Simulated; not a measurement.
# MgPd: energy and pressure over a range of volumes

The task here is to estimate one member of a computed series from the others.

Method: DFT PBE, scalar-relativistic.

## The system as given

The structure is cubic, space group Pm-3m (No. 221). The conventional cell has a = 3.160 Å, b = 3.160 Å, c = 3.160 Å, α = 90.00°, β = 90.00°, γ = 90.00°. Mg (site symmetry m-3m) has 8 Pd at 2.74 Å as nearest neighbours. Pd (site symmetry m-3m) is surrounded by 8 Mg at 2.74 Å.

Coordinates:

```cif
data_structure
_symmetry_space_group_name_H-M 'P 1'
_symmetry_Int_Tables_number 1
_cell_length_a 3.1600
_cell_length_b 3.1600
_cell_length_c 3.1600
_cell_angle_alpha 90.000
_cell_angle_beta 90.000
_cell_angle_gamma 90.000
_cell_volume 31.55
loop_
_atom_site_label
_atom_site_type_symbol
_atom_site_fract_x
_atom_site_fract_y
_atom_site_fract_z
_atom_site_occupancy
Mg1 Mg 0.00000 0.00000 0.00000 1
Pd1 Pd 0.50000 0.50000 0.50000 1
```

Structure: COD 1538006, as refined from experiment and not relaxed.

Atoms are numbered in the order of the input: Mg1, Pd2.

Set-up of the first run:

File input.yaml:

```yaml
crystal:
  lattice:
    - [3.1064303291, 0.0, 0.0]
    - [0.0, 3.1064303291, 0.0]
    - [0.0, 0.0, 3.1064303291]
  atoms:
    - { symbol: Mg, position: [0.0, 0.0, 0.0] }
    - { symbol: Pd, position: [0.5, 0.5, 0.5] }
kpoints:
  mp_grid: { grid: [12, 12, 12] }
scf:
  occupations: { method: fermi_dirac, width: 0.03 }
hamiltonian:
  xc: pbe
  pseudopotentials: { kind: all_electron, lapw: { basis_error: 0.001 } }
output:
  forces: true
  stress: true
  eigenvalues: true
```

Among the steps run: Volume × 0.95, LAPW; Volume × 0.95, PAW; Volume × 0.95, crystal datasets; Volume × 0.975, LAPW; Volume × 0.975, PAW; Volume × 1.025, LAPW; Volume × 1.025, PAW; Volume × 1.05, LAPW; Volume × 1.05, PAW; Volume × 1.05, crystal datasets.

One table of the session follows, with a row left open; its other results are not shown here.

It belongs to the step «The equation of state». 

```
          method  volume (Å³/atom)  pressure (GPa)
            LAPW            14.988            8.42
            LAPW            15.383            5.19
            LAPW            15.777            2.37
            LAPW            16.172           -0.08
            LAPW            16.566           -2.22
             PAW            14.988               ?
             PAW            15.383            5.24
             PAW            15.777            2.42
             PAW            16.172           -0.03
             PAW            16.566           -2.17
crystal datasets            14.988            8.42
crystal datasets            15.777            2.37
crystal datasets            16.566           -2.23
```

Estimate the missing values for PAW, 14.988.

**Answer.** pressure (GPa): 8.47. In the column «pressure (GPa)» it is the highest.

To keep in mind: Warnings in the runs' records: gradients without spin orbit, crystal datasets made.

Run times: 13 timed runs behind this (inputs of 2 atoms) needed 3.2 to 14 s of wall time each (median 9.4 s), on one thread (processor not recorded). The program was a development build.
